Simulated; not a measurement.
Crystal: MgS3.

```xyz
4
Lattice="4.2306 0.0000 0.0000 0.0000 4.8304 0.0000 0.0000 0.0000 3.6644" Properties=species:S:1:pos:R:3 pbc="T T T"
S     2.1153    2.4152    2.3992
S     0.0000    0.0000    1.2652
S     2.1153    0.0000    2.0406
Mg    0.0000    2.4152    0.4025
```

The cell comes from a database or a generator and needn't be the stable form of this composition.

Base run:

| Quantity | Value |
| --- | --- |
| Program | unnamed code |
| Functional | LDA |
| Potentials or basis | all-electron LAPW, scalar-relativistic |
| Cutoff | 214 eV |
| Density cutoff | 858 eV |
| Basis error allowed | 0.002 eV/atom |
| k mesh | 6 × 6 × 7 |
| Occupations | fermi-dirac, width 0.05 eV |
| Spin | no spin polarisation |

Its results: pressure -3.5 GPa; largest force 0.048 eV/Å.

Problem. The run is repeated on the same cell with these changes: functional from LDA to PBEsol. What comes out?

Solution. Pressure -1.8 GPa; largest force 0.058 eV/Å.

PBEsol binds less tightly than LDA, so the same cell stands under more pressure.

Not every run made on this cell is shown here.

Wall-clock times with 4 atoms in the input: PBEsol band structure, 28 s; LDA band structure, 29 s. They ran on 2 threads of Intel Xeon Platinum 8259CL (Skylake/Cascade Lake). This isn't a like-for-like benchmark. The hosts were shared, so the times are rough. The program was a development build.
